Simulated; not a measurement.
## MoPt2: the effect of functional

Crystal: MoPt2.

```
Pt Mo
1.0
    -1.37400    1.95750    4.11900
     1.37400   -1.95750    4.11900
     1.37400    1.95750   -4.11900
Pt Mo
2 1
Cartesian
  0.0000 0.0000 2.9080
  0.0000 0.0000 5.3300
  0.0000 0.0000 0.0000
```

Alike in all runs:

- Program: an electronic-structure code
- Task: band structure
- Potentials or basis: all-electron LAPW, scalar-relativistic
- Basis error allowed: 0.002 eV/atom
- k mesh: 12 × 12 × 12
- Occupations: fermi-dirac, width 0.05 eV
- Spin: no spin polarisation

Problem. One run gave: pressure 6.0 GPa; largest force 4.76 eV/Å. Which functional did it use?
A. r2SCAN
B. PBEsol
C. LDA

Solution. C.

```csv
functional,cutoff,pressure (GPa),largest force (eV/Å)
PBEsol,347 eV (chosen from the basis error),11.4,4.94
LDA,346 eV (chosen from the basis error),6.0,4.76
r2SCAN,347 eV (chosen from the basis error),16.7,5.10
```

Caveats: forces of over 1 eV/Å show positions far from the minimum, so gaps and moduli don't describe the material at rest.

Wall time of the runs with 3 atoms in the input: LDA band structure, 2.7 min; PBEsol band structure, 2.7 min; r2SCAN band structure, 3.1 min. They ran on 2 threads of Arm Neoverse V2. The times give a sense of scale, and aren't a controlled comparison. The hosts were shared with other jobs. The program was a development build.
